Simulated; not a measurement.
Here is a calculation.

Contents of input.yaml:

```yaml
crystal:
  lattice:
    - [3.3851959966, 0.0, 0.0]
    - [-1.6925979983, 2.9316657298, 0.0]
    - [0.0, 0.0, 3.42923596]
  atoms:
    - { symbol: Hf, position: [0.0, 0.0, 0.0] }
    - { symbol: S, position: [0.6666666667, 0.3333333333, 0.5] }
kpoints:
  mp_grid: { grid: [9, 9, 8] }
scf:
  occupations: { method: gaussian, width: 0.1 }
hamiltonian:
  xc: pbesol
  pseudopotentials: { kind: all_electron, lapw: { basis_error: 0.001 } }
output:
  forces: true
  stress: true
  eigenvalues: true
```

Potentials or basis: all-electron LAPW, scalar-relativistic.

Command:

```bash
$ dft run input.yaml --threads 1 --pin off --max-ram 3072MiB --backend cpu --events-out ev --progress --plain --runs-dir out
```

(1) What does it give for the band gap on the k mesh?

(2) What does it give for the pressure?

Results:

(1) none (metal or under the smearing width).

(2) -3.4 GPa.

The PBEsol single point behind this (2 atoms in its input) took 29 s of wall time on one thread of Intel Xeon at 2.7 GHz, with a peak memory of 0.36 GiB. The host was shared with other jobs. The program was a development build.
